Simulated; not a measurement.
## Choice of functional: Cd

```
Cd
1.0
     2.97887    0.00000    0.00000
    -1.48944    2.57978    0.00000
     0.00000    0.00000    5.61765
Cd
2
Direct
  0.33333 0.66667 0.25000
  0.66667 0.33333 0.75000
```

Atom numbers follow the list: Cd1, Cd2.

The conventional cell has a = 2.979 Å, b = 2.979 Å, c = 5.618 Å, α = 90.00°, β = 90.00°, γ = 120.00°. Around Cd (atom 1) lie 12 Cd at 2.98 to 3.29 Å.

The cell is COD entry 9008490, as deposited and not checked against the literature; nothing was relaxed.

One fixed cell is solved with several functionals by LAPW (all electrons), scalar-relativistically. A positive pressure means that the functional wants a larger cell.

Sampling and basis: a Γ-centred 14×14×7 k mesh, Fermi–Dirac smearing of 0.05 eV, basis error target 0.25 meV/atom, no spin polarisation.

```tsv
setting	P (GPa)	lowest level at Γ above −25 eV, from the valence-band top or, without a gap, the Fermi level (eV)
PBE	3.00	-9.92
LDA	-4.28	-9.84
PBEsol	-1.45	-9.85
r²SCAN	?	?
```

Q: Give the missing entry: row "r²SCAN", column "P (GPa)".

A: 0.64.

Q: Fill in "lowest level at Γ above −25 eV, from the valence-band top or, without a gap, the Fermi level (eV)" for the row "r²SCAN".

A: -10.43.

Timing: 4 timed runs behind this (inputs of 2 atoms) needed 13 to 30 s of wall time each, on one thread of Arm Neoverse V2 (where recorded). Launch command of the longest: `dft run input.yaml --threads 1 --pin off --max-ram 3072MiB --backend cpu --events-out ev --progress --plain --runs-dir out`. Some hosts were shared, so the times are rough. The program was a development build.
